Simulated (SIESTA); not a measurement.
# Sr3SnO under changes of volume

One of the cells (26.844 Å³/atom); the others are scaled copies at fixed shape and fractional positions:

```
Sn Sr O
1.0
     5.12000    0.00000    0.00000
     0.00000    5.12000    0.00000
     0.00000    0.00000    5.12000
Sn Sr O
1 3 1
Direct
  0.00000 0.00000 0.00000
  0.50000 0.50000 0.00000
  0.50000 0.00000 0.50000
  0.00000 0.50000 0.50000
  0.50000 0.50000 0.50000
```

- Program: SIESTA 5.4.2
- Functional: LDA
- Potentials or basis: PseudoDojo 0.4 standard (LDA files)
- Basis: DZP (energy shift 0.002 Ry; d shell added on Sr)
- Grid cutoff: 800 Ry
- Energy shift: 0.002 Ry
- k mesh: 5 × 5 × 5
- Occupations: fermi-dirac, width 0.05 eV
- Spin: no spin polarisation

```csv
volume (Å³/atom),energy over the lowest point (meV/atom),pressure (GPa)
25.233,0.00,0.6
25.770,0.21,-0.6
26.307,?,?
26.844,11.50,-2.6
27.380,21.76,-3.5
27.917,34.67,-4.2
```

Problem. What does the run at 26.307 Å³/atom give?

Solution. Energy over the lowest point 4.21 meV/atom; pressure -1.7 GPa.

Worked out: A Birch-Murnaghan fit of order 3 (a polynomial in V^(-2/3)) to the other rows has its minimum at 25.47 Å³/atom with B0 = V·E''(V) = 57 GPa and B' = 4.7. It gives 4.18 meV/atom at 26.307 Å³/atom, against the run's 4.21, and -dE/dV = -1.7 GPa, against -1.7.

Energies are extrapolated to zero smearing.

Caveats: semicore shells carry a single zeta, which can move pressures by several GPa and volumes by a few percent; the basis of atomic orbitals isn't converged, which shifts pressures, moduli and gaps.

Time and hardware: 6 timed runs behind this (LDA single point; inputs of 5 atoms) took 2.1 to 2.5 min of wall time each (median 2.3 min), on one thread of Arm Neoverse V1. Launch command of the longest: `siesta < Sr3SnO.fdf > Sr3SnO.out 2>&1`. The hosts were shared, so the times are rough.
